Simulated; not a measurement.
## InGaO$_{3}$: computed properties

All numbers below come from an electronic-structure code, DFT PBE, scalar-relativistic, plane waves, PAW.

Settings: cutoff 420 eV, Γ-centred mesh 9×9×4 on the computed 10-atom cell, Gaussian smearing of 0.02 eV; no spin polarisation.

The structure is relaxed at this level of theory with its symmetry kept. Whether it is the stable form of this composition wasn't checked.

```xyz
10
Lattice="3.3652 0.0000 0.0000 -1.6826 2.9143 0.0000 0.0000 0.0000 12.2079" Properties=species:S:1:pos:R:3 pbc="T T T"
In    0.0000    0.0000    0.0000
In    0.0000    0.0000    6.1040
Ga    0.0000    1.9429    3.0520
Ga    1.6826    0.9714    9.1559
O     0.0000    1.9429    1.0649
O     1.6826    0.9714    7.1689
O     0.0000    1.9429    5.0390
O     1.6826    0.9714   11.1430
O     0.0000    0.0000    3.0520
O     0.0000    0.0000    9.1559
```

Q: Formation energy from the elements' standard states (uncorrected)?

A: -1.687 eV/atom.

Q: Kohn–Sham band gap?

A: 1.34 eV, indirect from (0.000, 0.250, 0.000) to Γ.

Q: Löwdin character of the top 1 eV of the valence band?

A: O 2p 95 %.

Q: Löwdin character of the lowest 1 eV of the conduction band?

A: O 2s 26 %, Ga 4s 26 %, In 5s 22 %, O 2p 17 %.

Q: Electron masses at the edge by Cartesian direction of the standard setting (m_e; degenerate bands sorted by energy; no spin-orbit coupling)?

A: x: 0.19; y: 0.19; z: 0.16.

Q: Hole masses at the edge by Cartesian direction of the standard setting (m_e; degenerate bands sorted by energy; no spin-orbit coupling)?

A: x: 3.0; y: 2.2; z: 0.94.

Q: Bulk modulus?

A: 168 GPa.

Q: Its pressure derivative?

A: 4.6.

Q: Electronic dielectric constant xx, yy, zz of the standard setting (independent particles)?

A: 4.8, 4.8, 4.9.

Q: Bader charges (e)?

A: In (2 in the cell) 1.86, Ga (2 in the cell) 1.88, O (4 in the cell) -1.23, O (2 in the cell) -1.27.

An odd mesh misses points on the zone edge, so a gap read on it can be too wide.

Cost: 12 runs of about 19 core-minutes in all, on Arm Neoverse V2 (shared hosts).